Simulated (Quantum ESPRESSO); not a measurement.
The system is YZn.

```
Y Zn
1.0
     3.56000    0.00000    0.00000
     0.00000    3.56000    0.00000
     0.00000    0.00000    3.56000
Y Zn
1 1
Cartesian
  0.0000 0.0000 0.0000
  1.7800 1.7800 1.7800
```

```yaml
Program: Quantum ESPRESSO 7.5
Task: single point
Functional: PBE
Potentials_or_basis: SSSP 1.3 efficiency PBE
Cutoff: 748 eV
Density_cutoff: 5987 eV
k_mesh: 8 × 8 × 8
Occupations: fermi-dirac, width 0.05 eV
Spin: no spin polarisation
```

On this cell: pressure 1.0 GPa; largest force zero by symmetry; band gap on the k mesh none (metal or under the smearing width).

The same run follows on a disturbed copy (atoms moved at random, drawn with an rms of 0.05 Å):

```
Y Zn
1.0
     3.56000    0.00000    0.00000
     0.00000    3.56000    0.00000
     0.00000    0.00000    3.56000
Y Zn
1 1
Direct
  0.00131 0.99038 0.99347
  0.48564 0.49526 0.49622
```

Problem. What changes?

Solution. The energy (extrapolated to zero smearing) moves by +2.5 meV/atom; pressure 1.0 GPa; largest force 0.168 eV/Å; band gap on the k mesh none (metal or under the smearing width).

Forces on the atoms (eV/Å):
```
Y   -0.159  0.050  0.028
Zn   0.159 -0.050 -0.028
```

Cost: of two timed runs behind this (PBE single point; inputs of 2 atoms), the shorter needed 31 s of wall time and the longer 2 min, on one thread of Arm Neoverse V1. Launch command of the longer: `OMP_NUM_THREADS=1 pw.x -in pw.in > pw.out`. The hosts were shared with other jobs, which can slow a run.
